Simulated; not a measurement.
# IrO2 (Pa-3): further runs

The runs below take IrO2 through relaxation of cell and atoms, single point, with LDA, PBE.

All numbers are computed with an electronic-structure code; they aren't measurements. Logs are shortened: lines on timing, memory, paths and dates and some standing lists are left out, and cuts for length are marked.

### 1 The structure

The structure is cubic, space group Pa-3 (No. 205). Conventional cell: a = 4.903 Å, b = 4.903 Å, c = 4.903 Å, α = 90.00°, β = 90.00°, γ = 90.00°. Ir (site symmetry -3) is surrounded by 6 O at 2.01 Å. O (site symmetry 3) has 3 Ir at 2.01 Å as nearest neighbours.

Measurements of this composition are mostly on another form, of space group No. 136.

### 2 Relaxation of cell and atoms, LDA, target pressure 10 GPa, at which the enthalpy is minimised

Input file input.yaml:

```yaml
crystal:
  lattice:
    - [4.9033745779, 0.0, 0.0]
    - [0.0, 4.9033745779, 0.0]
    - [0.0, 0.0, 4.9033745779]
  atoms:
    - { symbol: Ir, position: [0.0, 0.0, 0.0] }
    - { symbol: Ir, position: [0.0, 0.5, 0.5] }
    - { symbol: Ir, position: [0.5, 0.0, 0.5] }
    - { symbol: Ir, position: [0.5, 0.5, 0.0] }
    - { symbol: O, position: [0.34986536, 0.34986536, 0.34986536] }
    - { symbol: O, position: [0.65013464, 0.84986536, 0.15013464] }
    - { symbol: O, position: [0.15013464, 0.65013464, 0.84986536] }
    - { symbol: O, position: [0.84986536, 0.15013464, 0.65013464] }
    - { symbol: O, position: [0.65013464, 0.65013464, 0.65013464] }
    - { symbol: O, position: [0.34986536, 0.15013464, 0.84986536] }
    - { symbol: O, position: [0.84986536, 0.34986536, 0.15013464] }
    - { symbol: O, position: [0.15013464, 0.84986536, 0.34986536] }
hamiltonian:
  xc: lda
  pseudopotentials: { kind: paw }
kpoints:
  mp_grid: { grid: [5, 5, 5] }
scf:
  occupations: { method: fermi_dirac, width: 0.05 }
output:
  forces: true
  stress: true
  eigenvalues: true
relax:
  f_tol: 0.01
  max_steps: 40
  cell: { stress_tol: 0.05, p_target: 10.0 }
```

Potentials or basis: built-in PAW.

On the command line:

```bash
$ dft run input.yaml --threads 4 --pin off --max-ram 11264MiB --backend cpu --events-out ev --progress --plain --runs-dir out
```

Standard output:

```text
Warning: RAYON_NUM_THREADS=4 ignored (pool sized by the plan → 4); use --threads N
Engine: dft, aarch64-unknown-linux-gnu
Pseudopotentials: kind: paw
Pseudopotential: Ir, paw, valence charge 17, recommended cutoff 420 eV (normal), Ir.paw
Pseudopotential: O, paw, valence charge 6, recommended cutoff 420 eV (normal), O.paw
Functional definition: SPW92
  exchange = slater_x
  correlation = pw_c
Crystal: 12 atoms, lattice volume = 117.892 Å³
Basis set: ecut = 420 eV, 2325 PW (Γ)
Bands: 70, of which v1, the nominal top of the filled ones, is band 58 counted from 1 (57 counted from 0)
Symmetry: 24 space group operations
Space group: Pa-3 (ITA 205), of the structure as read, at distance tolerance 4.9e-5 Å
k-points: 11 of 125
Non-local potential: Ir, projectors of the file, l = 0: 3, l = 1: 2, l = 2: 2, l = 3: 1
Non-local potential: O, projectors of the file, l = 0: 2, l = 1: 2, l = 2: 1
PAW form: soft (Blöchl's): semilocal exchange-correlation on the pseudo side does not see the compensation charge
PAW frozen core: Ir, regenerated for the run's functional, and the local potential with it (the file was generated under x = pbe(κ = 0.804, μ = 0.2195149727645171), c = pbe(β = 0.06672455060314922))
PAW frozen core: O, regenerated for the run's functional, and the local potential with it (the file was generated under x = pbe(κ = 0.804, μ = 0.2195149727645171), c = pbe(β = 0.06672455060314922))
PAW one-centre angular grid: Ir, 590 points (default); XC on 64 Gauss nodes
PAW one-centre angular grid: O, 110 points (default); XC on 64 Gauss nodes
Initial density: superposition of atomic densities (neutral atoms: chi_scale 0, normalization atom), corrected by the library's trained network
Initial wavefunctions: pseudopotential atomic-orbital guess
Functional: x = slater, c = lda
SCF iter   1: F=—  HF=-51085.548519 eV  |F-HF|=—  |Δ(HF+E_count)|=         —  Δρ=2.31e-2  dr2=5.10e-1  ethr=1.77e-3  ⟨swp⟩=5.4  Hψ=2630  notcnv=0  defer=12
preconditioner: auto → Kerker (q_TF=auto, 2.721 Å⁻¹)  [metal: Δε(μ)=0.043 eV  Ē_g=10.745 eV  σ=0.050 eV  W_gap=0.21  n_scr=32 (ndim 8)  ℏωp=31.3 eV  f_vac=0.000  D(μ)=10.52/eV (n_scr^D=122)]
SCF iter   2: F=—  HF=-51085.455240 eV  |F-HF|=—  |Δ(HF+E_count)|=   9.33e-2  Δρ=9.99e-3  dr2=1.09e-1  ethr=4.40e-4  ⟨swp⟩=2.0  Hψ=986  notcnv=0  defer=18
SCF iter   3: F=—  HF=-51085.431568 eV  |F-HF|=—  |Δ(HF+E_count)|=   2.37e-2  Δρ=1.63e-3  dr2=1.96e-3  ethr=9.39e-5  ⟨swp⟩=2.0  Hψ=1264  notcnv=0  defer=18
SCF iter   4: F=—  HF=-51085.431167 eV  |F-HF|=—  |Δ(HF+E_count)|=   4.01e-4  Δρ=1.93e-4  dr2=3.05e-5  ethr=1.69e-6  ⟨swp⟩=1.8  Hψ=1132  notcnv=0  defer=18
SCF iter   5: F=—  HF=-51085.431176 eV  |F-HF|=—  |Δ(HF+E_count)|=   8.83e-6  Δρ=4.76e-5  dr2=2.00e-6  ethr=2.63e-8  ⟨swp⟩=2.0  Hψ=1211  notcnv=0  defer=18
SCF iter   6: F=-51085.431176 eV  HF=-51085.431176 eV  |F-HF|=4.03e-8  |Δ(HF+E_count)|=   2.18e-7  Δρ=8.16e-6  dr2=8.97e-8  ethr=8.62e-11  ⟨swp⟩=9.2  Hψ=3020  notcnv=0
SCF 1 converged in 6 iterations: F = -51085.431176 eV  dr2 = 8.97e-8
relax step   1: F+E_penalty+E_count = -51085.43117628 eV  Δ(F+E_penalty+E_count) = +0.000e0 eV  max|allowed force component| = 6.347e-2 eV/Å  Δτ_max = 0.0000 Å  P = -15.333 GPa  Ω = 117.892 Å³  (6 SCF iters, dr2 threshold 1.00e-7 eV, accepted)
Crystal: 12 atoms, lattice volume = 108.490 Å³
Basis set: ecut = 420 eV, 2103 PW (Γ)
Initial density: handed on by an earlier stage of this run
Initial wavefunctions: those handed on with the density
iter 1 solved again at ethr=1.43e-4 eV; its pass at ethr=3.10e-3 eV (dr2=1.65e-1 eV) is discarded
SCF iter   1: F=—  HF=-51085.637622 eV  |F-HF|=—  |Δ(HF+E_count)|=         —  Δρ=1.57e-2  dr2=1.61e-1  ethr=1.43e-4  ⟨swp⟩=2.6  Hψ=3105  notcnv=0
preconditioner: auto → Kerker (q_TF=auto, 2.759 Å⁻¹)  [metal: Δε(μ)=0.029 eV  Ē_g=11.732 eV  σ=0.050 eV  W_gap=0.15  n_scr=32 (ndim 8)  ℏωp=32.7 eV  f_vac=0.000  D(μ)=9.90/eV (n_scr^D=122)]
SCF iter   2: F=—  HF=-51085.598887 eV  |F-HF|=—  |Δ(HF+E_count)|=   3.87e-2  Δρ=6.85e-3  dr2=3.32e-2  ethr=1.39e-4  ⟨swp⟩=2.5  Hψ=1256  notcnv=0
SCF iter   3: F=—  HF=-51085.589719 eV  |F-HF|=—  |Δ(HF+E_count)|=   9.17e-3  Δρ=1.48e-3  dr2=1.64e-3  ethr=2.86e-5  ⟨swp⟩=2.0  Hψ=1345  notcnv=0
[... 68 lines left out ...]
iter 6 did not close the SCF: its close was put off for the readings that it lacked (scf_convergence_deferred on its scf_iter line)
SCF iter   6: F=-51085.615212 eV  HF=-51085.615212 eV  |F-HF|=2.91e-11  |Δ(HF+E_count)|=  2.18e-11  Δρ=6.52e-9  dr2=3.42e-14  ethr=1.00e-12  ⟨swp⟩=1.0  Hψ=770  notcnv=0
iter 7 did not close the SCF: its close was put off for the readings that it lacked (scf_convergence_deferred on its scf_iter line)
SCF iter   7: F=-51085.615212 eV  HF=-51085.615212 eV  |F-HF|=1.46e-11  |Δ(HF+E_count)|=  5.09e-11  Δρ=1.81e-9  dr2=3.56e-15  ethr=1.00e-12  ⟨swp⟩=1.0  Hψ=770  notcnv=0
SCF iter   8: F=-51085.615212 eV  HF=-51085.615212 eV  |F-HF|=1.46e-11  |Δ(HF+E_count)|=  2.18e-11  Δρ=3.18e-10  dr2=8.93e-17  ethr=1.00e-12  ⟨swp⟩=1.0  Hψ=1584  notcnv=0
SCF 7 converged in 8 iterations: F = -51085.615212 eV  dr2 = 8.93e-17
relax step   7: F+E_penalty+E_count = -51085.61521202 eV  Δ(F+E_penalty+E_count) = +1.237e-3 eV  max|allowed force component| = 2.029e-4 eV/Å  Δτ_max = 0.0000 Å  P = +9.987 GPa  Ω = 109.463 Å³  stress off target by 1.25e-2 GPa  SCF on the basis re-selected at this cell (its energy is not comparable with the rows above)  (8 SCF iters)
basis re-selected at this cell: Δ(F+E_penalty+E_count) = +1.237e-3 eV, ΔP = -0.013 GPa vs the last step (what re-selecting the basis moved, of the pressure what is left beyond the Pulay correction that the steps carried, after the strain that the cell walked since its last selection, with what the two solves' SCF thresholds leave and, on support functions, any second-order correction that the steps lacked; it is no measure of the basis error at this ecutwfc). This SCF's stress stands 1.25e-2 GPa from its target on what of the cell is left free (relax.cell.stress_tol is 5.00e-2 GPa) and its largest allowed force component is 2.03e-4 eV/Å (relax.f_tol is 1.00e-2 eV/Å): within both
SCF converged after 8 iterations
Free energy (F): -51085.615212 eV
Harris-Foulkes:  -51085.615212 eV  (|F-HF|=1.46e-11)
Internal energy: -51085.536694 eV  (E = F + TS)
E sigma→0 (E₀):  -51085.575953 eV
Entropy (-TS):   -0.078518 eV (-6.543 meV/atom)
Fermi energy:    17.630325 eV
--- Per-component energies (eV) ---
  E_band       = -581.174262
  E_kinetic    = 3897.643791
  E_local      = -7314.694474  (includes V_loc(G=0)·N_el)
  E_nonlocal   = 723.062050
  E_hartree    = 2649.941293
  E_xc         = -1641.693933
  E_vxc        = -1940.219155  (∫ρ·V_xc dr)
  E_paw        = -36990.860093  (= ΣΔE_a)
  E_vpaw       = -1246.869851  (= ΣTr[D̂ρ^β])
  E_aug_tail   = 0.020792  (compensation charges beyond the density's cutoff)
  E_ewald      = -12411.377900
  E_core_change = 2.421781  (= ΣΔE_core)
  E_smearing   = -0.078518  (= −TS)
  E_closure    = 0.000000  (closes the sum)
  Σ components = -51085.615212   (vs F -51085.615212, Δ=0.00e0)
--- Forces (eV/Å), atoms counted from 1 ---
  atom   1  Ir     0.00000000     0.00000000    -0.00000000
  atom   2  Ir    -0.00000000     0.00000000     0.00000000
  atom   3  Ir     0.00000000     0.00000000     0.00000000
  atom   4  Ir    -0.00000000     0.00000000     0.00000000
  atom   5  O      0.00020287     0.00020287     0.00020287
  atom   6  O     -0.00020287     0.00020287    -0.00020287
  atom   7  O     -0.00020287    -0.00020287     0.00020287
  atom   8  O      0.00020287    -0.00020287    -0.00020287
  atom   9  O     -0.00020287    -0.00020287    -0.00020287
  atom  10  O      0.00020287    -0.00020287     0.00020287
  atom  11  O      0.00020287     0.00020287    -0.00020287
  atom  12  O     -0.00020287     0.00020287     0.00020287
  max |Σ_I F_I| component: 4.63e-18 eV/Å
--- Stress (GPa, compression-positive) ---
        9.987460       0.000000       0.000000
        0.000000       9.987460      -0.000000
        0.000000      -0.000000       9.987460
  P = ⅓ Tr σ = 9.9875 GPa (99.875 kbar)
--- Band table (eV; the first three rows and the last of 11) ---
  k-point 0: bands = ["-75.8960", "-75.8923", "-75.8923", "-75.8923", "-32.9148", "-32.9148", "-32.9148", "-32.8652", "-32.8652", "-32.8498", "-32.8498", "-32.8498", "-32.4734", "-32.4572", "-32.4572", "-32.4572", "-4.3361", "-2.6713", "-2.6713", "-2.6713", "-1.6124", "-1.6124", "-1.6124", "-0.6616", "7.6861", "7.6861", "7.6861", "8.1957", "8.1957", "8.1957", "9.2293", "9.2293", "10.7781", "10.7781", "10.7781", "11.3600", "11.3600", "11.3600", "11.4223", "11.4223", "13.4832", "13.5209", "13.5209", "13.5209", "13.9858", "14.7822", "14.7822", "14.7822", "15.1391", "15.1391", "15.1440", "15.1440", "15.1440", "15.5468", "15.5468", "15.5468", "16.2248", "17.7740", "17.7740", "17.7740", "19.1357", "19.1357", "19.1357", "22.3281", "22.3281", "22.5845", "22.6594", "22.6594", "22.6594", "27.7352"]
  k-point 1: bands = ["-75.8956", "-75.8926", "-75.8923", "-75.8923", "-32.9102", "-32.9100", "-32.9097", "-32.8699", "-32.8637", "-32.8544", "-32.8538", "-32.8512", "-32.4721", "-32.4590", "-32.4581", "-32.4580", "-4.1561", "-2.7106", "-2.5937", "-2.5520", "-1.7947", "-1.6770", "-1.6716", "-0.8735", "7.8689", "7.9247", "8.0015", "8.3618", "8.4720", "8.4977", "9.1119", "9.2991", "9.9430", "10.2482", "10.4734", "10.8502", "10.9578", "11.9316", "12.0313", "12.2023", "12.6327", "13.0179", "13.0486", "13.2368", "13.6006", "14.5029", "14.5316", "14.8710", "15.2784", "15.3002", "15.3638", "15.4109", "15.5521", "15.7137", "16.0349", "16.1615", "16.3490", "17.6754", "17.6842", "17.8207", "19.2172", "19.3863", "19.4057", "21.8757", "22.1813", "22.3146", "22.3606", "22.4496", "23.1662", "27.2258"]
  k-point 2: bands = ["-75.8947", "-75.8936", "-75.8923", "-75.8923", "-32.9000", "-32.8992", "-32.8975", "-32.8821", "-32.8638", "-32.8630", "-32.8598", "-32.8550", "-32.4686", "-32.4636", "-32.4595", "-32.4594", "-3.6663", "-3.0525", "-2.4101", "-2.3333", "-1.9495", "-1.8320", "-1.7097", "-1.3512", "8.2299", "8.3847", "8.5393", "8.7325", "8.7791", "9.2073", "9.3187", "9.4784", "9.6389", "9.7445", "9.7912", "9.9035", "11.0091", "11.1937", "11.3915", "11.7874", "12.7371", "12.7837", "12.9791", "13.1466", "13.3199", "13.8514", "14.6905", "14.7008", "15.4725", "15.5393", "15.7464", "15.8583", "15.9689", "16.1585", "16.2725", "16.6231", "16.9439", "17.3870", "17.4341", "17.5133", "19.8137", "20.1166", "20.1919", "20.8419", "21.5165", "21.6099", "21.9614", "22.0646", "24.5361", "26.0432"]
  k-point 10: bands = ["-75.8935", "-75.8931", "-75.8931", "-75.8931", "-32.9110", "-32.9075", "-32.9075", "-32.9047", "-32.8517", "-32.8517", "-32.8473", "-32.8473", "-32.4622", "-32.4612", "-32.4607", "-32.4607", "-2.8858", "-2.6786", "-2.6203", "-2.6203", "-1.9542", "-1.9542", "-1.8798", "-1.7965", "8.0212", "8.0212", "8.0482", "8.2679", "8.6863", "8.6863", "8.7549", "8.7549", "10.8557", "11.2428", "11.4627", "11.4627", "11.8128", "11.8128", "12.2119", "12.2119", "12.4985", "12.7930", "12.7930", "13.0005", "13.1197", "13.1197", "13.2728", "13.6093", "14.5282", "14.5282", "15.0486", "15.0486", "15.5480", "15.6840", "15.7127", "15.7127", "18.1137", "18.1885", "18.1885", "18.3331", "19.5647", "19.8626", "19.8871", "19.8871", "22.0721", "22.0721", "22.3632", "22.3632", "26.7106", "27.2433"]
--- Relaxed structure (5 steps of the walk, 5 accepted, 2 SCFs on fresh bases) ---
  F+E_penalty+E_count = -51085.61521202 eV   max|allowed force component| = 2.029e-4 eV/Å   (the final SCF, on the basis selected at the relaxed cell)
  cell:  # Å, volume = 109.4630 Å³
    - [4.783610604015576, 6.804952470168234e-33, 7.703719777548943e-34]
    - [6.29137115166497e-33, 4.783610604015576, 0.0]
    - [-2.567906592516314e-34, 0.0, 4.783610604015576]
  atoms:
    - { symbol: Ir, position: [1.1470261307626445e-19, -2.7639183873798137e-21, 1.9347428711659083e-20] }
    - { symbol: Ir, position: [1.147026130762647e-19, 0.5, 0.5] }
    - { symbol: Ir, position: [0.5, -2.7639183873798062e-21, 0.5] }
    - { symbol: Ir, position: [0.5, 0.5, 1.9347428711659068e-20] }
    - { symbol: O, position: [0.35089269869480244, 0.35089269869480244, 0.35089269869480244] }
    - { symbol: O, position: [0.6491073013051979, 0.8508926986948027, 0.14910730130519761] }
    - { symbol: O, position: [0.14910730130519761, 0.6491073013051979, 0.8508926986948027] }
    - { symbol: O, position: [0.8508926986948027, 0.14910730130519761, 0.6491073013051979] }
    - { symbol: O, position: [0.6491073013051979, 0.6491073013051979, 0.6491073013051979] }
    - { symbol: O, position: [0.35089269869480244, 0.14910730130519761, 0.8508926986948027] }
    - { symbol: O, position: [0.8508926986948027, 0.35089269869480244, 0.14910730130519761] }
    - { symbol: O, position: [0.14910730130519761, 0.8508926986948027, 0.35089269869480244] }
```

Run time: 9.9 s. Hardware: 4 threads of Arm Neoverse V2, shared host; peak memory 0.5 GiB.

Results:

```
Free energy                                            : -51085.6152 eV
Relaxed volume                                         : 9.12 Å³/atom
Relaxed cell                                           : a = 4.784 Å, b = 4.784 Å, c = 4.784 Å, α = 90.00°, β = 90.00°, γ = 90.00°
Space group after relaxing (to 0.05 Å)                 : Pa-3 (No. 205)
Energy change on relaxing (the enthalpy is what falls) : -15.3 meV/atom
Ionic steps                                            : 7
Pressure after relaxing                                : 10.0 GPa
Band gap on the k mesh                                 : none (metal or under the smearing width)
```

The path:
| step | energy change (eV) | largest force (eV/Å) | volume (Å³) |
| --- | --- | --- | --- |
| 1 | 0.0000 | 0.1099 | 117.89 |
| 2 | -0.1583 | 0.0474 | 108.49 |
| 3 | -0.2451 | 0.0148 | 109.78 |
| 4 | -0.2385 | 0.0027 | 109.65 |
| 5 | -0.1950 | 0.0021 | 109.65 |
| 6 | -0.1853 | 0.0003 | 109.46 |
| 7 | -0.1840 | 0.0004 | 109.46 |

Final structure:
```cif
data_structure
_symmetry_space_group_name_H-M 'P 1'
_symmetry_Int_Tables_number 1
_cell_length_a 4.7836
_cell_length_b 4.7836
_cell_length_c 4.7836
_cell_angle_alpha 90.000
_cell_angle_beta 90.000
_cell_angle_gamma 90.000
_cell_volume 109.46
loop_
_atom_site_label
_atom_site_type_symbol
_atom_site_fract_x
_atom_site_fract_y
_atom_site_fract_z
_atom_site_occupancy
Ir1 Ir 0.00000 0.00000 0.00000 1
Ir2 Ir 0.00000 0.50000 0.50000 1
Ir3 Ir 0.50000 0.00000 0.50000 1
Ir4 Ir 0.50000 0.50000 0.00000 1
O1 O 0.35089 0.35089 0.35089 1
O2 O 0.64911 0.85089 0.14911 1
O3 O 0.14911 0.64911 0.85089 1
O4 O 0.85089 0.14911 0.64911 1
O5 O 0.64911 0.64911 0.64911 1
O6 O 0.35089 0.14911 0.85089 1
O7 O 0.85089 0.35089 0.14911 1
O8 O 0.14911 0.85089 0.35089 1
```

Caveat: the plane-wave basis is chosen anew once the cell has moved, so the energies of steps on either side of that aren't comparable; the pressure holds a Pulay correction of +1.2 GPa for the finite cutoff; the PAW data sets come from PBE, with cores solved anew for the run's functional, which leaves a small shift of forces and pressure.

(Part 1 of 2 ends here.)
